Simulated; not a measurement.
**Which functional gives which lattice for MnSe?**

Starting cell:

```cif
data_structure
_symmetry_space_group_name_H-M 'P 1'
_symmetry_Int_Tables_number 1
_cell_length_a 4.1154
_cell_length_b 4.1154
_cell_length_c 4.1154
_cell_angle_alpha 60.000
_cell_angle_beta 60.000
_cell_angle_gamma 60.000
_cell_volume 49.28
loop_
_atom_site_label
_atom_site_type_symbol
_atom_site_fract_x
_atom_site_fract_y
_atom_site_fract_z
_atom_site_occupancy
Mn1 Mn 0.00000 0.00000 0.00000 1
Se1 Se 0.75000 0.75000 0.75000 1
```

Plane waves and PAW, scalar-relativistic (no spin–orbit coupling), 8×8×8 k-mesh. Spin-polarised, started with parallel moments of up to 4.6 μB. In the setting of the table the starting cell (space group F-43m) has 4.115 × 4.115 × 4.115 Å, angles 60.0 / 60.0 / 60.0°. Each functional was followed to zero pressure by scaling the cell, shape and atoms held, then fitted over four more volumes within ±4 % of it.

Q: What cell, stiffness and gap does each give?

A: 
| functional | V0 (Å³/atom) | cell | B0 (GPa) | B′ from the pressures | gap on the mesh | largest moment in an atom's sphere (μB) | cutoff (eV) |
| --- | --- | --- | --- | --- | --- | --- | --- |
| r2SCAN + D3(BJ)-ATM | 25.62 | 4.169 × 4.169 × 4.169 Å, angles 60.0 / 60.0 / 60.0° | 58 | 4.3 | 0.75 eV | 4.41 | 500 |
| r2SCAN + rVV10 | 25.62 | 4.169 × 4.169 × 4.169 Å, angles 60.0 / 60.0 / 60.0° | 58 | 4.3 | 0.71 eV | 4.40 | 500 |
| RPBE | 27.21 | 4.253 × 4.253 × 4.253 Å, angles 60.0 / 60.0 / 60.0° | 46 | 4.3 | 0.37 eV | 4.37 | 420 |

The volumes span 6.2 %, from r2SCAN + D3(BJ)-ATM to RPBE, and the stiffness falls as the cell grows. Of 5 runs of this kind 2 are left out: 2 are in doubt (a loose fit, a gap or moment that comes and goes along the fit, no cell at zero pressure, a state that may not be the lowest or a known fault).

Caveats: gaps at these levels are rough, and mostly too small; not tested for a lower state (r2SCAN + D3(BJ)-ATM, r2SCAN + rVV10); only parallel moments were run, and the real order may differ, which changes gaps.

Points behind the fit for r2SCAN + D3(BJ)-ATM:

```tsv
V (Å³/atom)	E − Emin (meV/atom)	P (GPa)
24.596	7.85	2.55
25.109	1.88	1.21
25.621	0.00	-0.01
26.134	1.81	-1.10
26.646	6.92	-2.08
```

Time and hardware: 19 of the runs behind this (inputs of 2 atoms) took 1.9 to 7.1 s of wall time each (median 5.7 s), on 4 threads of Arm Neoverse V2. Among them: PBE single point, 2.3 s; RPBE single point (6 runs), 1.9 to 2.9 s each. Launch command: `dft run input.yaml --threads 4 --pin off --max-ram 8192MiB --backend cpu --events-out ev --progress --plain --runs-dir out`. The times give a sense of scale, and aren't a controlled comparison. The hosts were shared, so the times are rough. The program was a development build.
